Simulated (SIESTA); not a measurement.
The system is ThSb.

```
Th Sb
1.0
     0.00000    3.15900    3.15900
     3.15900    0.00000    3.15900
     3.15900    3.15900    0.00000
Th Sb
1 1
Direct
  0.00000 0.00000 0.00000
  0.50000 0.50000 0.50000
```

```yaml
Program: SIESTA 5.4.2
Task: relaxation of cell and atoms
Functional: PBE
Potentials_or_basis: PseudoDojo 0.4 standard with unnamed-code NC actinides (PBE files)
Basis: DZP (energy shift 0.003 Ry; two zetas on semicore shells)
Grid_cutoff: 800 Ry
Energy_shift: 0.003 Ry
k_mesh: 5 × 5 × 5
Occupations: fermi-dirac, width 0.05 eV
Spin: no spin polarisation
```

At the start: pressure 7.1 GPa; volume 31.52 Å³/atom.

**Question.** Where does the relaxation end?

**Answer.** Over 4 steps the energy falls by 55.1 meV/atom and the volume is 34.12 Å³/atom (+8.2 %); space group Fm-3m (No. 225, to 0.05 Å).

Step by step:
| step | energy change (eV) | largest force (eV/Å) | pressure (GPa) | volume (Å³) |
| --- | --- | --- | --- | --- |
| 1 | 0.0000 | 0.0000 | 7.14 | 63.05 |
| 2 | -0.0191 | 0.0000 | 6.50 | 63.49 |
| 3 | -0.1102 | 0.0000 | -0.23 | 68.47 |
| 4 | -0.1102 | 0.0000 | 0.04 | 68.24 |

Final structure:
```cif
data_structure
_symmetry_space_group_name_H-M 'P 1'
_symmetry_Int_Tables_number 1
_cell_length_a 4.5870
_cell_length_b 4.5870
_cell_length_c 4.5870
_cell_angle_alpha 59.998
_cell_angle_beta 59.998
_cell_angle_gamma 59.998
_cell_volume 68.24
loop_
_atom_site_label
_atom_site_type_symbol
_atom_site_fract_x
_atom_site_fract_y
_atom_site_fract_z
_atom_site_occupancy
Th1 Th 0.00000 0.00000 0.00000 1
Sb1 Sb 0.50000 0.50000 0.50000 1
```

Caveat: short orbitals over semicore shells can move pressures by several GPa; the basis of atomic orbitals isn't converged, which shifts pressures, moduli and gaps.

Timing: a run of the PBE cell relaxation behind this (2 atoms in its input) took 4.1 min of wall time on one thread of Arm Neoverse V2. The command was `siesta < ThSb.fdf > ThSb.out 2>&1`. The host was shared with other jobs, which can slow a run.
